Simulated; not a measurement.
Runs of the program on CuO. The typed cell holds 4 atoms: a = 2.883 Å, b = 2.899 Å, c = 5.178 Å, α = 95.58°, β = 94.58°, γ = 73.84°.

```tsv
level	U	hubbard projectors	double counting	gap on the mesh (eV)	pressure (GPa)	largest force (eV/Å)
PBE	-	-	-	none	97.2	42.02
PBE+U	Cu d U = 4 eV	ortho-atomic (the default)	fll (the default)	none	99.2	42.59
PBE+U	Cu d U = 8 eV	ortho-atomic (the default)	fll (the default)	none	101.7	43.08
PBE+U	Cu d U = 2 eV	ortho-atomic (the default)	fll (the default)	none	98.1	42.31
PBE+U	Cu d U = 1 eV	ortho-atomic (the default)	fll (the default)	none	(b)	42.16
PBE+U	Cu d U = 6 eV	ortho-atomic (the default)	fll (the default)	none	100.4	(a)
PBE+U	Cu d U = 5 eV	ortho-atomic (the default)	fll (the default)	none	99.8	42.72
PBE+U	Cu d U = 3 eV	ortho-atomic (the default)	fll (the default)	none	98.6	42.45
```

Alike in all rows: task band structure; potentials or basis built-in PAW; no spin polarisation; cell all atoms moved at random, sigma 0.25 Å a component, cell strained at random, sigma 0.03; k mesh 10 × 10 × 5; cutoff (eV) 420; smearing fermi-dirac 0.05 eV.

Q: Fill in the values left out.

A: (a) 42.84; (b) 97.6.

Caveats: the cell as given lies far from equilibrium; the run has no spin polarisation; forces of over 1 eV/Å show positions far from the minimum, so gaps and moduli don't describe the material at rest; U without spin polarisation on a metal has little footing (some runs); semilocal functionals often make such compounds metallic where correlation or magnetic order opens a gap, which also shifts bond lengths (some runs).

A gap of «none» marks a metal or a gap under the smearing width.

Wall time of the runs with 4 atoms in the input: PBE band structure, 31 s; PBE+U band structure (7 runs), 36 to 40 s each. They ran on 2 threads of Intel Xeon Platinum 8259CL (Skylake/Cascade Lake). Launch command: `dft run input.yaml --threads 2 --pin off --max-ram 5632MiB --backend cpu --events-out ev --progress --plain --runs-dir out`. The times give a sense of scale, and aren't a controlled comparison. The hosts were shared with other jobs. The program was a development build.
